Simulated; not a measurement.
# ZrB: pressure against volume

An exercise on one series of results from a longer session: the logs are not shown, and one member is left open.

Computed with an electronic-structure code (DFT PBE, scalar-relativistic, unless a step's input says otherwise).

## The system as given

It takes space group Fm-3m (No. 225, cubic). Conventional cell: a = 4.650 Å, b = 4.650 Å, c = 4.650 Å, α = 90.00°, β = 90.00°, γ = 90.00°. Zr (site symmetry m-3m) is surrounded by 6 B at 2.33 Å. B (site symmetry m-3m) is surrounded by 6 Zr at 2.33 Å.

Structure file:

```cif
data_structure
_symmetry_space_group_name_H-M 'P 1'
_symmetry_Int_Tables_number 1
_cell_length_a 3.2880
_cell_length_b 3.2880
_cell_length_c 3.2880
_cell_angle_alpha 60.000
_cell_angle_beta 60.000
_cell_angle_gamma 60.000
_cell_volume 25.14
loop_
_atom_site_label
_atom_site_type_symbol
_atom_site_fract_x
_atom_site_fract_y
_atom_site_fract_z
_atom_site_occupancy
Zr1 Zr 0.00000 0.00000 0.00000 1
B1 B 0.50000 0.50000 0.50000 1
```

The cell comes from a crystallographic database entry that wasn't checked; take it as a given geometry, which may be far from equilibrium.

Atoms are numbered in the order of the input: Zr1, B2.

Set-up of the first run:

input.yaml reads:

```yaml
crystal:
  lattice:
    - [0.0, 2.2935772291, 2.2935772291]
    - [2.2935772291, 0.0, 2.2935772291]
    - [2.2935772291, 2.2935772291, 0.0]
  atoms:
    - { symbol: Zr, position: [0.0, 0.0, 0.0] }
    - { symbol: B, position: [0.5, 0.5, 0.5] }
kpoints:
  mp_grid: { grid: [14, 14, 14] }
scf:
  occupations: { method: fermi_dirac, width: 0.05 }
hamiltonian:
  xc: pbe
  pseudopotentials: { kind: all_electron, lapw: { basis_error: 0.00025 } }
output:
  forces: true
  stress: true
  eigenvalues: true
```

Among the steps run: Volume × 0.96, LAPW; Volume × 0.96, PAW; Volume × 0.96, crystal datasets; Volume × 0.98, LAPW; Volume × 0.98, PAW; Volume × 1.02, LAPW; Volume × 1.02, PAW; Volume × 1.04, LAPW; Volume × 1.04, PAW; Volume × 1.04, crystal datasets.

One of the session's tables, all rows but one given; the rest of the session is left out.

It belongs to the step «The equation of state». 

```
          method  volume (Å³/atom)  pressure (GPa)
            LAPW            12.065           47.27
            LAPW            12.317           40.79
            LAPW            12.568               ?
            LAPW            12.819           29.39
            LAPW            13.071           24.39
             PAW            12.065           47.22
             PAW            12.317           40.75
             PAW            12.568           34.80
             PAW            12.819           29.34
             PAW            13.071           24.34
crystal datasets            12.065           47.27
crystal datasets            12.568           34.85
crystal datasets            13.071           24.39
```

Q: Estimate the row for LAPW, 12.568 from the others.

**Answer.** pressure (GPa): 34.84. In the column «pressure (GPa)» it lies between PAW, 12.568 (34.80) and crystal datasets, 12.568 (34.85).

Limits of these values: Warnings in the runs' records: gradients without spin orbit, crystal datasets made.

Run times: 13 timed runs behind this (inputs of 2 atoms) took 2.7 to 20 s of wall time each (median 8 s), on one thread (processor not recorded). The program was a development build.
